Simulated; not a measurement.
# TiGa under pressure

These are results of DFT PBE, scalar-relativistic, plane waves, PAW, not measurements. Settings: 420 eV cutoff, 16×16×10 k-mesh, Gaussian smearing of 0.10 eV, no spin polarisation.

Reference structure (relaxed):

```
CELL_PARAMETERS angstrom
2.81732 0.00000 0.00000
0.00000 2.81732 0.00000
0.00000 0.00000 3.96872
ATOMIC_POSITIONS crystal
Ti 0.50000 0.50000 0.50000
Ga 0.00000 0.00000 0.00000
```

Cell and atoms are relaxed at each pressure within the symmetry of the start, at zero temperature, so transitions that lower the symmetry aren't seen. The k-mesh given is that at zero pressure and may differ at others. a, b and c are the lengths of the cell vectors above. ΔH is E + PV over the energy at zero pressure.

| P (GPa) | V (Å³/atom) | V/V0 | a (Å) | b (Å) | c (Å) | ΔH (eV/atom) |
| --- | --- | --- | --- | --- | --- | --- |
| -1 | 15.88 | 1.008 | 2.826 | 2.826 | 3.978 | -0.099 |
| 0 | 15.75 | 1.000 | 2.817 | 2.817 | 3.969 | 0.000 |
| 1 | 15.63 | 0.992 | 2.810 | 2.810 | 3.959 | 0.098 |
| 4 | 15.25 | 0.969 | 2.786 | 2.786 | 3.930 | 0.387 |
| 12 | 14.46 | 0.918 | 2.736 | 2.736 | 3.863 | 1.128 |
| 25 | 13.50 | 0.857 | 2.673 | 2.673 | 3.779 | 2.260 |
| 50 | 12.26 | 0.778 | 2.587 | 2.587 | 3.663 | 4.263 |
| 90 | 10.99 | 0.697 | 2.486 | 2.486 | 3.554 | 7.152 |

Cost: 8 of the runs behind this (inputs of 2 atoms) took 14 to 44 s of wall time each (median 17 s), on one thread (processor not recorded). Among them: PBE cell relaxation, 44 s. The program was a development build.
